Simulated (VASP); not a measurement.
# CuO (Tenorite) (C2/c) in VASP: a series of runs

The runs below take CuO (Tenorite) through single point, relaxation of cell and atoms, with PBE, LDA.

Everything below comes from runs of VASP 6.6.1. Logs are shortened: lines on timing, memory, paths and dates and some standing lists are left out, and cuts for length are marked.

## (1) The crystal as given

The structure is monoclinic, space group C2/c (No. 15). Conventional cell: a = 4.684 Å, b = 3.423 Å, c = 5.129 Å, α = 90.00°, β = 99.54°, γ = 90.00°. Around Cu (site symmetry -1) lie 4 O at 1.95 to 1.96 Å. O (site symmetry 2) is surrounded by 4 Cu at 1.95 to 1.96 Å.

## (2) Single point, PBE

File INCAR:

```
PREC = Accurate
ENCUT = 520
EDIFF = 1E-6
ISMEAR = 0
SIGMA = 0.023
LREAL = False
LASPH = True
NELM = 80
ALGO = Normal
ISIF = 2
LWAVE = False
LCHARG = False
GGA = PE
NBANDS = 25
```

File KPOINTS:

```
Automatic mesh
0
Gamma
  10 10 5
```

File POSCAR:

```
CuO
1.0
    2.3418500000     -1.7113000000      0.0000000000
    2.3418500000      1.7113000000      0.0000000000
   -0.8500274268      0.0000000000      5.0578693947
Cu O
2 2
Direct
    0.5000000000      0.0000000000      0.5000000000
    0.0000000000      0.5000000000      0.0000000000
    0.4184000000      0.5816000000      0.7500000000
    0.5816000000      0.4184000000      0.2500000000
```

Potentials or basis: VASP PAW PBE potentials, release 64 (Cu, O).

On the command line:

```sh
cat potpaw_PBE.64/Cu/POTCAR potpaw_PBE.64/O/POTCAR > POTCAR
mpirun -np 1 vasp_std > vasp.out
```

OUTCAR:

```text
PREC = Accurate
   ENCUT = 520
   EDIFF = 1E-6
   ISMEAR = 0
   LREAL = False
   LASPH = True
   NELM = 80
   ISIF = 2
   GGA = PE

 ion  position               nearest neighbor table
   1  0.500  0.000  0.500-   3 1.95   4 1.95   4 1.96   3 1.96
   2  0.000  0.500  0.000-   4 1.95   3 1.95   4 1.96   3 1.96
   3  0.418  0.582  0.750-   2 1.95   1 1.95   2 1.96   1 1.96
   4  0.582  0.418  0.250-   1 1.95   2 1.95   2 1.96   1 1.96

  LATTYP: Found a base centered monoclinic cell.
 ALAT       =     4.6837000000
 B/A-ratio  =     0.7307470589
 C/A-ratio  =     1.0950317057
 COS(beta)  =    -0.1657361228

  Lattice vectors:

 A1 = (   2.3418500000,  -1.7113000000,   0.0000000000)
 A2 = (   2.3418500000,   1.7113000000,   0.0000000000)
 A3 = (  -0.8500274268,   0.0000000000,   5.0578693947)

Analysis of symmetry for initial positions (statically):
=====================================================================
 Subroutine PRICEL returns:
 Original cell was already a primitive cell.

 Routine SETGRP: Setting up the symmetry group for a
 base centered monoclinic supercell.

 Subroutine GETGRP returns: Found  4 space group operations
 (whereof  2 operations were pure point group operations)
 out of a pool of  4 trial point group operations.

The static configuration has the point symmetry S_2 .
 The point group associated with its full space group is C_2h.

Analysis of symmetry for dynamics (positions and initial velocities):
=====================================================================
 Subroutine PRICEL returns:
 Original cell was already a primitive cell.

 Routine SETGRP: Setting up the symmetry group for a
 base centered monoclinic supercell.

 Subroutine GETGRP returns: Found  4 space group operations
 (whereof  2 operations were pure point group operations)
 out of a pool of  4 trial point group operations.

The dynamic configuration has the point symmetry S_2 .
 The point group associated with its full space group is C_2h.

 Subroutine INISYM returns: Found  4 space group operations
 (whereof  2 operations are pure point group operations),
 and found     1 'primitive' translations

----------------------------------------------------------------------------------------

                                     Primitive cell

  volume of cell :      40.5399

  direct lattice vectors                    reciprocal lattice vectors
     2.341850000 -1.711300000  0.000000000     0.213506416 -0.292175539  0.035881968
     2.341850000  1.711300000  0.000000000     0.213506416  0.292175539  0.035881968
    -0.850027427  0.000000000  5.057869395     0.000000000  0.000000000  0.197711709

  length of vectors
     2.900484289  2.900484289  5.128800000     0.363646877  0.363646877  0.197711709

  position of ions in fractional coordinates (direct lattice)
     0.500000000  0.000000000  0.500000000
     0.000000000  0.500000000  0.000000000
     0.418400000  0.581600000  0.750000000
     0.581600000  0.418400000  0.250000000

  ion indices of the primitive-cell ions
   primitive index   ion index
                 1           1
                 2           2
                 3           3
                 4           4

----------------------------------------------------------------------------------------

 KPOINTS: Automatic mesh

Automatic generation of k-mesh.
 Grid dimensions read from file:
 generate k-points for:   10   10    5

 Generating k-lattice:

  Cartesian coordinates                     Fractional coordinates (reciprocal lattice)
     0.021350642 -0.029217554  0.003588197     0.100000000  0.000000000  0.000000000
     0.021350642  0.029217554  0.003588197     0.000000000  0.100000000  0.000000000
     0.000000000  0.000000000  0.039542342     0.000000000  0.000000000  0.200000000

  Length of vectors
     0.036364688  0.036364688  0.039542342

  Shift w.r.t. Gamma in fractional coordinates (k-lattice)
     0.000000000  0.000000000  0.000000000

 Subroutine IBZKPT returns following result:
 ===========================================

 Found    141 irreducible k-points:

 Following reciprocal coordinates:
            Coordinates               Weight
  0.000000  0.000000  0.000000      1.000000
  0.100000 -0.000000  0.000000      4.000000
  0.200000 -0.000000  0.000000      4.000000
  0.300000 -0.000000  0.000000      4.000000
  0.400000 -0.000000  0.000000      4.000000
  0.500000 -0.000000  0.000000      2.000000
[... 16 lines left out ...]
  0.300000  0.300000  0.000000      2.000000
  0.400000  0.300000  0.000000      4.000000
 [... further k-points ...]
   k-points           NKPTS =    141   k-points in BZ     NKDIM =    141   number of bands    NBANDS=     25
   number of dos      NEDOS =    301   number of ions     NIONS =      4
   total plane-waves  NPLWV =  23040
   dimension x,y,z NGX =    24 NGY =   24 NGZ =   40
   dimension x,y,z NGXF=    48 NGYF=   48 NGZF=   80
   ions per type =               2   2
   NGX,Y,Z   is equivalent  to a cutoff of  13.76, 13.76, 12.97 a.u.
   NGXF,Y,Z  is equivalent  to a cutoff of  27.51, 27.51, 25.93 a.u.
 SYSTEM =  unknown system
   PREC   = accura    normal or accurate (medium, high low for compatibility)
   ISTART =      0    job   : 0-new  1-cont  2-samecut
   ICHARG =      2    charge: 1-file 2-atom 10-const
   ISPIN  =      1    spin polarized calculation?
   LNONCOLLINEAR =      F non collinear calculations
   LSORBIT =      F    spin-orbit coupling
   LASPH  =      T    aspherical Exc in radial PAW
   ENCUT  =  520.0 eV  38.22 Ry    6.18 a.u.   5.39  5.39  9.54*2*pi/ulx,y,z
   NELM   =     80;   NELMIN=  2; NELMDL= -5     # of ELM steps
   EDIFF  = 0.1E-05   stopping-criterion for ELM
   LREAL  =      F    real-space projection
[... 7 lines left out ...]
   TEBEG  =    0.0;   TEEND  =   0.0 temperature during run
   PSTRESS=    0.0 pullay stress
   NELECT =      34.0000    total number of electrons
   NUPDOWN=      -1.0000    fix difference up-down
   EMIN   =  10.00;   EMAX   =-10.00  energy-range for DOS
   EFERMI =   0.00;   METHOD = LEGACY
   ISMEAR =     0;   SIGMA  =   0.02  broadening in eV -4-tet -1-fermi 0-gaus
   EFERMI_NEDOS =   21; number of points for ismear=-14 and -15
   IALGO  =     38    algorithm
   IMIX   =      4    mixing-type and parameters
     AMIX     =   0.40;   BMIX     =  1.00
     AMIX_MAG =   1.60;   BMIX_MAG =  1.00
  volume/ion in A,a.u.               =      10.13        68.39
  Fermi-wavevector in a.u.,A,eV,Ry     =   1.543856  2.917465 32.429379  2.383492
  Thomas-Fermi vector in A             =   2.649460
   LORBIT       =      0    0 simple, 1 ext, 2 COOP (PROOUT), +10 PAW based schemes
   GGA     = PE    functional components
   LHFCALC =     F    Hartree Fock is set to
   AEXX    =    0.0000 exact exchange contribution
   IVDW    =     0    specifies the selected vdW correction
   LEPSILON=     F    determine dielectric tensor
   LRPA    =     F    only Hartree local field effects (RPA)
 non-spin polarized calculation
 Gauss-broadening in eV      SIGMA  =   0.02
  energy-cutoff  :      520.00
  volume of cell :       40.54
 maximum number of plane-waves:      1129
 NGX is ok and might be reduce to    24
   NGX = 11   NGY = 11   NGZ = 19

 number of electron      34.0000001 magnetization

 Free energy of the ion-electron system (eV)
  ---------------------------------------------------
  ext. energy  EPLUGINS =         0.00000000
  ---------------------------------------------------
  free energy    TOTEN  =       -19.52147745 eV

  energy without entropy =      -19.52078960  energy(sigma->0) =      -19.52113352

 E-fermi :   5.7113     XC(G=0): -11.9151

 val. band max:        5.7037606279   @ k =  -0.4000   0.2000   0.4000
 cond. band min:       5.7217248179   @ k =   0.5000   0.2000   0.4000
 fundamental gap:      0.0179641900
 Fermi energy:         5.7112549455

 k-point     1 :       0.0000    0.0000    0.0000
  band No.  band energies     occupation
      1     -14.2151      2.00000
      2     -12.8888      2.00000
      3      -2.4338      2.00000
      4       0.1579      2.00000
      5       0.5541      2.00000
      6       2.4021      2.00000
[... 17 lines left out ...]
     24      22.1228      0.00000
     25      22.4494      0.00000

 k-point     2 :       0.1000   -0.0000    0.0000
  band No.  band energies     occupation
      1     -14.1476      2.00000
      2     -12.8671      2.00000
      3      -2.3237      2.00000
      4       0.1417      2.00000
      5       0.5258      2.00000
      6       1.6348      2.00000
[... 17 lines left out ...]
     24      21.6464      0.00000
     25      22.6481      0.00000

 k-point     3 :       0.2000   -0.0000    0.0000
  band No.  band energies     occupation
      1     -13.9644      2.00000
      2     -12.8098      2.00000
      3      -2.0285      2.00000
      4       0.0806      2.00000
      5       0.3868      2.00000
      6       0.6270      2.00000
[... 17 lines left out ...]
     24      20.7858      0.00000
     25      22.1911      0.00000

 k-point     4 :       0.3000   -0.0000    0.0000
  band No.  band energies     occupation
      1     -13.7232      2.00000
      2     -12.7378      2.00000
      3      -1.6552      2.00000
      4      -0.5389      2.00000
      5       0.0057      2.00000
      6       0.5275      2.00000
[... 17 lines left out ...]
     24      19.6707      0.00000
     25      21.7858      0.00000
[... 477 lines left out ...]
 k-point    22 :      -0.2000    0.2000    0.0000
  band No.  band energies     occupation
      1     -13.6677      2.00000
      2     -12.7118      2.00000
      3      -1.5572      2.00000
      4      -0.0613      2.00000
      5      -0.0208      2.00000
      6       0.3044      2.00000
[... 17 lines left out ...]
     24      19.5762      0.00000
     25      19.6931      0.00000

 k-point    23 :       0.3000    0.3000    0.0000
  band No.  band energies     occupation
      1     -13.4230      2.00000
      2     -12.6879      2.00000
      3      -1.0897      2.00000
      4      -0.6103      2.00000
      5       0.3861      2.00000
      6       0.4193      2.00000
[... 17 lines left out ...]
     24      20.3032      0.00000
     25      20.6483      0.00000

 k-point    24 :       0.4000    0.3000    0.0000
  band No.  band energies     occupation
      1     -13.2355      2.00000
      2     -12.6407      2.00000
      3      -1.1018      2.00000
      4      -0.7990      2.00000
      5       0.1811      2.00000
      6       0.3736      2.00000
[... 17 lines left out ...]
     24      19.0981      0.00000
     25      20.1579      0.00000

 [... further k-points ...]

------------------------ aborting loop because EDIFF is reached ----------------------------------------

  FORCE on cell =-STRESS in cart. coord.  units (eV):
  Direction    XX          YY          ZZ          XY          YZ          ZX
  --------------------------------------------------------------------------------------
  -------------------------------------------------------------------------------------
  Total        1.6108877      1.8369055      1.4335886      0.0000000      0.0000000     -0.3404903
  in kB       63.6638675     72.5963130     56.6568305      0.0000000      0.0000000    -13.4565104
  external PRESSURE =      64.3056703 kB  Pullay stress =       0.0000000 kB

 VOLUME and BASIS-vectors are now :
 -----------------------------------------------------------------------------
  energy-cutoff  :      520.00
  volume of cell :       40.54
      direct lattice vectors                 reciprocal lattice vectors
     2.341850000 -1.711300000  0.000000000     0.213506416 -0.292175539  0.035881968
     2.341850000  1.711300000  0.000000000     0.213506416  0.292175539  0.035881968
    -0.850027427  0.000000000  5.057869395     0.000000000  0.000000000  0.197711709

 POSITION                                       TOTAL-FORCE (eV/Angst)
 -----------------------------------------------------------------------------------
      0.74591     -0.85565      2.52893         0.000000     -0.000000     -0.000000
      1.17092      0.85565      0.00000         0.000000     -0.000000     -0.000000
      1.70433      0.27928      3.79340         0.000000     -0.218041     -0.000000
      2.12934     -0.27928      1.26447        -0.000000      0.218041      0.000000
 -----------------------------------------------------------------------------------
    total drift:                                0.000000      0.000000     -0.000000

  FREE ENERGIE OF THE ION-ELECTRON SYSTEM (eV)
  ---------------------------------------------------
  free  energy   TOTEN  =       -19.5214774519 eV

  energy  without entropy=      -19.5207895950  energy(sigma->0) =      -19.52113352
```

Wall time 49 s (1 thread of Intel Xeon 6975P-C (Granite Rapids), shared host); peak memory 0.24 GiB.

What came out:

```
Free energy            : -19.5215 eV
Pressure               : 6.4 GPa
Largest force          : 0.218 eV/Å
Band gap on the k mesh : none (metal or under the smearing width)
```

Forces on the atoms (eV/Å):
```
Cu   0.000  0.000  0.000
Cu   0.000  0.000  0.000
O    0.000 -0.218  0.000
O    0.000  0.218  0.000
```

Stress tensor (GPa, compression positive):
```
 6.37  0.00 -1.35
 0.00  7.26  0.00
-1.35  0.00  5.67
```

Caveat: the run has no spin polarisation; semilocal functionals often make such compounds metallic where correlation or magnetic order opens a gap, which also shifts bond lengths. With open d or f shells a metallic result of PBE can be an artefact of self-interaction; +U or a hybrid may open a gap.

(Continued in part 2 of 2.)
